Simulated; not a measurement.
## Tl2O, one cell by several methods

```
Tl O
1.0
     1.75800    1.01498   12.61333
    -1.75800    1.01498   12.61333
     0.00000   -2.02996   12.61333
Tl O
4 2
Direct
  0.29000 0.29000 0.29000
  0.71000 0.71000 0.71000
  0.12300 0.12300 0.12300
  0.87700 0.87700 0.87700
  0.41700 0.41700 0.41700
  0.58300 0.58300 0.58300
```

Atom numbers follow the list: Tl1, Tl2, Tl3, Tl4, O5, O6.

The conventional cell has a = 3.516 Å, b = 3.516 Å, c = 37.840 Å, α = 90.00°, β = 90.00°, γ = 120.00°. Tl (atom 1) is surrounded by 3 O at 2.54 Å. Tl (atom 3) has 3 O at 2.52 Å as nearest neighbours. O (atom 5) is surrounded by 6 Tl at 2.52 to 2.54 Å.

The cell is COD entry 1528007, as deposited and not checked against the literature; nothing was relaxed.

No spin–orbit coupling, which matters for the heavy atoms here.

Methods: DFT, PBE, PAW with the program's default frozen-core files, scalar-relativistic; DFT, PBE, all-electron PAW with datasets made for the crystal, scalar-relativistic; DFT, PBE, all-electron LAPW, scalar-relativistic.

For PAW: a Γ-centred 7×7×7 k mesh, Fermi–Dirac smearing of 0.01 eV, cutoff 420 eV, no spin polarisation. The crystal-made all-electron datasets (AE datasets) take a cutoff of 260 eV at this cell. LAPW targets a basis error of 1 meV/atom. The runs share mesh, smearing and spin set-up. Plane-wave (PAW) pressures include the program's estimate of the Pulay term.

Stress and pressure are positive in compression.

Levels count from the top of the valence band.

| quantity | PAW | AE datasets | LAPW |
| --- | --- | --- | --- |
| pressure (GPa) | 3.37 | 3.39 | 3.39 |
| stress xx (GPa) | 3.47 | 3.49 | 3.49 |
| stress zz (GPa) | 3.17 | 3.20 | 3.19 |
| force on Tl1, z (eV/Å) | 0.128 | 0.131 | 0.131 |
| force on Tl3, z (eV/Å) | 0.254 | 0.258 | 0.257 |
| force on O5, z (eV/Å) | -0.127 | -0.127 | -0.127 |
| band gap (eV) | 0.446 | 0.446 | 0.446 |
| highest filled level at Γ (eV) | -0.003 | -0.003 | -0.003 |
| lowest empty level at Γ (eV) | 0.543 | 0.542 | 0.542 |
| highest filled level at H2 (eV) | -0.791 | -0.792 | -0.792 |
| lowest empty level at H2 (eV) | 1.979 | 1.979 | 1.979 |
| highest filled level at H0 (eV) | -0.791 | -0.792 | -0.792 |
| lowest empty level at H0 (eV) | 1.979 | 1.979 | 1.979 |

Run times: 3 timed runs behind this (inputs of 6 atoms) took 30 s to 1.9 min of wall time each, on 2 threads (processor not recorded). The program was a development build.
